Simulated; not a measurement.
# NiTe2: a single-point run

Aim: a sound single-point run of NiTe2. The structure is shown as the input types it.

Computed with an electronic-structure code (DFT, r2SCAN, all-electron LAPW, scalar-relativistic, unless a step's input says otherwise).

## Step 1: Starting point

The structure is trigonal, space group P-3m1 (No. 164). The conventional cell has a = 3.867 Å, b = 3.867 Å, c = 5.362 Å, α = 90.00°, β = 90.00°, γ = 120.00°. Ni (site symmetry -3m) is surrounded by 6 Te at 2.58 Å. Around Te (site symmetry 3m) lie 3 Ni at 2.58 Å.

Coordinates:

```
Ni Te
1.0
     3.86741    0.00000    0.00000
    -1.93371    3.34928    0.00000
     0.00000    0.00000    5.36185
Ni Te
1 2
Direct
  0.00000 0.00000 0.00000
  0.33333 0.66667 0.24192
  0.66667 0.33333 0.75808
```

## Step 2: Input and run

Contents of input.yaml:

```yaml
crystal:
  lattice:
    - [3.8674147845, 0.0, 0.0]
    - [-1.9337073922, 3.3492794503, 0.0]
    - [0.0, 0.0, 5.36184831]
  atoms:
    - { symbol: Ni, position: [0.0, 0.0, 0.0] }
    - { symbol: Te, position: [0.3333333333, 0.6666666667, 0.24191675] }
    - { symbol: Te, position: [0.6666666667, 0.3333333333, 0.75808325] }
kpoints:
  mp_grid: { grid: [12, 12, 8], kspacing: 0.3 }
  band_path:
    path:
      - [0.0, 0.0, 0.0]
      - [0.5, 0.0, 0.0]
      - [0.3333333333, 0.3333333333, 0.0]
      - [0.0, 0.0, 0.0]
      - [0.0, 0.0, 0.5]
      - [0.5, 0.0, 0.5]
      - [0.3333333333, 0.3333333333, 0.5]
      - [0.0, 0.0, 0.5]
      - [0.5, 0.0, 0.5]
    npoints: 14
scf:
  occupations: { method: fermi_dirac, width: 0.03 }
  max_iter: 80
hamiltonian:
  xc: r2scan
  pseudopotentials: { kind: all_electron, lapw: { basis_error: 0.001 } }
output:
  forces: true
  stress: true
  eigenvalues: true
  populations: true
```

Run with:

```console
$ dft run input.yaml --threads 1 --pin off --max-ram 4096MiB --backend cpu --events-out ev --progress --plain --runs-dir out
```

The program printed:

```text
Error: invalid value for `kpoints.mp_grid.kspacing`: mutually exclusive with `grid` — set one or the other
```

Wall time 0.4 s (1 thread of Arm Neoverse V1, shared host).

## Step 3: Reading the log

The run ended at the input check. The line that matters: «invalid value for `kpoints.mp_grid.kspacing`: mutually exclusive with `grid` — set one or the other»

The suspect setting: kpoints.mp_grid.kspacing is 0.3. No mesh follows from the k-point block as it stands.

Remedy: delete kpoints.mp_grid.kspacing.

## Step 4: Again, with the input mended

Besides the cure, the input differs in scf.max_iter, output requests.

input.yaml, as its differences from that of step 2:

```diff
@@ -10,3 +10,3 @@
 kpoints:
-  mp_grid: { grid: [12, 12, 8], kspacing: 0.3 }
+  mp_grid: { grid: [12, 12, 8] }
   band_path:
@@ -25,3 +25,2 @@
   occupations: { method: fermi_dirac, width: 0.03 }
-  max_iter: 80
 hamiltonian:
@@ -34 +33,2 @@
   populations: true
+  dos: { projected: true, de: 0.2, e_range: [-14, 8] }
```

Run with:

```console
$ dft run input.yaml --threads 1 --pin off --max-ram 4096MiB --backend cpu --events-out ev --progress --plain --runs-dir out
```

The main lines of its log:

```text
[...]
Basis set: ecut = 295.19509963507386 eV, 795 PW (Γ), exchange–correlation at level 3
[...]
k-points: 131 of 1152
[...]
SCF iter   1: F=—  HF=-411211.645606 eV  |F-HF|=—  |Δ(HF+E_count)|=         —  Δρ=5.84e-2  dr2=6.57e0  dr2_τ=9.38e0  ethr=9.96e-3  ⟨swp⟩=2.0  Hψ=33379  notcnv=0
preconditioner: auto → LDOS  [metal: Δε(μ)=0.008 eV  Ē_g=10.900 eV  σ=0.030 eV  W_gap=0.07  n_scr=22 (ndim 8)  ℏωp=20.9 eV  f_vac=0.022  D(μ)=1.18/eV (n_scr^D=2)  β→1.0]
SCF iter   2: F=—  HF=-411217.960599 eV  |F-HF|=—  |Δ(HF+E_count)|=    6.31e0  Δρ=1.13e-1  dr2=2.06e1  dr2_τ=1.30e2  ethr=9.95e-3  ⟨swp⟩=3.0  Hψ=16617  notcnv=0  recentre
[...]
SCF iter  10: F=—  HF=-411209.397970 eV  |F-HF|=—  |Δ(HF+E_count)|=   1.10e-7  Δρ=1.38e-5  dr2=1.64e-7  dr2_τ=1.05e-7  ethr=2.68e-9  ⟨swp⟩=2.4  Hψ=14503  notcnv=0
SCF iter  11: F=-411209.397970 eV  HF=-411209.397970 eV  |F-HF|=8.57e-8  |Δ(HF+E_count)|=   8.59e-8  Δρ=4.79e-6  dr2=3.52e-8  dr2_τ=7.53e-8  ethr=2.49e-10  ⟨swp⟩=3.0  Hψ=14807  notcnv=0
[...]
SCF converged after 11 iterations
Free energy (F): -411209.397970 eV
[...]
E sigma→0 (E₀):  -411209.394751 eV
[...]
Fermi energy:    13.939856 eV
[...]
  P = ⅓ Tr σ = 0.1424 GPa (1.424 kbar)
[...]
```

Run time: 2.7 min. Hardware: 1 thread of Arm Neoverse V1, shared host.

## Step 5: What came out

| quantity | value |
| --- | --- |
| first try | refused |
| cause | ill-defined k-mesh |
| second try | converged, 11 SCF cycles |
| total energy | -411209.3980 eV |
| pressure | 0.14 GPa |
| gap on the mesh | none (metal on this mesh) |
| largest force | 0.011 eV/Å |

What this shows: The second try converges in 11 SCF cycles. The largest force in the second run is 0.011 eV/Å, so the atoms are close to their relaxed places. The reference has no spin polarisation; with Ni present, a magnetic state may lie lower.
